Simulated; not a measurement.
EuCo2P2:

```xyz
5
Lattice="-1.8908 1.8908 5.4350 1.8908 -1.8908 5.4350 1.8908 1.8908 -5.4350" Properties=species:S:1:pos:R:3 pbc="T T T"
Eu    0.0000    0.0000    0.0000
Co    1.8908    0.0000    2.7175
Co    0.0000    1.8908    2.7175
P     0.0000    0.0000    3.8273
P     0.0000    0.0000    7.0426
```

The cell is a database's computed one.

Base run:

- Program: an electronic-structure code
- Functional: LDA
- Potentials or basis: built-in PAW
- Cutoff: 420 eV
- Density cutoff: 1680 eV
- k mesh: 7 × 7 × 7
- Occupations: fermi-dirac, width 0.05 eV
- Spin: non-collinear spin, ferromagnetic start, spin-orbit coupling
- Starting moments: [[7.0, 0.0, 0.0], [2.0, 0.0, 0.0], [2.0, 0.0, 0.0], [0.0, 0.0, 0.0], [0.0, 0.0, 0.0]] μB

Its results: band gap on the k mesh none (metal or under the smearing width); pressure -8.4 GPa; net moment 7.59 μB per cell; largest force 0.215 eV/Å.

Task: The run is repeated on the same cell with these changes: functional from LDA to PBEsol. What comes out?

Result: Band gap on the k mesh none (metal or under the smearing width); pressure -4.5 GPa; net moment 7.71 μB per cell; largest force 0.451 eV/Å.

PBEsol binds less tightly than LDA, so the same cell stands under more pressure.

Caveats: without U or exact exchange the f levels are misplaced, which can close gaps and shift moments and volumes; the PAW data sets come from PBE, with cores solved anew for the run's functional, which leaves a small shift of forces and pressure.

Not every run made on this cell is shown here.

Wall-clock times with 5 atoms in the input: LDA band structure with spin-orbit coupling, 84 s; PBEsol band structure with spin-orbit coupling, 91 s. They ran on 2 threads of AMD EPYC 9R45 (Zen 5). Launch command: `dft run input.yaml --threads 2 --pin off --max-ram 5632MiB --backend cpu --events-out ev --progress --plain --runs-dir out`. The times give a sense of scale, and aren't a controlled comparison. The hosts were shared with other jobs. The program was a development build.
